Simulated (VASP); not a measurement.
## NaLaS2 under changes of volume

One of the cells (25.987 Å³/atom); the others are scaled copies at fixed shape and fractional positions:

```xyz
4
Lattice="2.1225 1.2254 6.6610 -2.1225 1.2254 6.6610 0.0000 -2.4508 6.6610" Properties=species:S:1:pos:R:3 pbc="T T T"
La    0.0000    0.0000    0.0000
S     0.0000    0.0000    5.0830
S     0.0000    0.0000   14.8999
Na    0.0000    0.0000    9.9915
```

The cell comes from a database or a generator and needn't be the stable form of this composition.

| Property | Result |
| --- | --- |
| Program | VASP 6.6.1 |
| Functional | PBE |
| Potentials or basis | VASP PAW PBE potentials, release 64 (La, S, Na_pv) |
| Cutoff | 520 eV |
| k mesh | 7 × 7 × 7 |
| Occupations | fermi-dirac, width 0.05 eV |
| Spin | no spin polarisation |

```tsv
volume (Å³/atom)	energy over the lowest point (meV/atom)	pressure (GPa)	gap on the mesh (eV)	largest force (eV/Å)
23.949	?	?	?	?
24.458	9.52	2.8	2.59	0.168
24.968	2.50	1.5	2.60	0.048
25.987	0.00	-0.7	2.62	0.169
26.497	3.79	-1.7	2.62	0.267
27.006	10.49	-2.6	2.62	0.357
```

Q: What does the run at 23.949 Å³/atom give?

A: Energy over the lowest point 20.97 meV/atom; pressure 4.3 GPa; gap on the mesh 2.58 eV; largest force 0.298 eV/Å.

Worked out: A Birch-Murnaghan fit of order 3 (a polynomial in V^(-2/3)) to the other rows has its minimum at 25.65 Å³/atom with B0 = V·E''(V) = 55 GPa and B' = 4.1 at fixed shape and positions, which overstates the stiffness. It gives 20.92 meV/atom at 23.949 Å³/atom, against the run's 20.97, and -dE/dV = 4.3 GPa, against 4.3. A straight line through the other rows of the gap, of slope 0.324 eV per unit of ln V, extrapolates to 2.59 eV, against the run's 2.58.

Energies are extrapolated to zero smearing.

Caveats: spin-orbit coupling is left out, which moves the levels of the heavy elements; an odd mesh through Γ misses points on the zone boundary, where band edges often lie.

Timing: 6 timed runs behind this (PBE equation of state; inputs of 4 atoms) needed 5.4 to 7.1 min of wall time each (median 6 min), on one MPI rank of Intel Xeon Platinum 8259CL (Skylake/Cascade Lake). Launch command: `mpirun -np 1 vasp_std > vasp.out`. The hosts were shared with other jobs, which can slow a run.
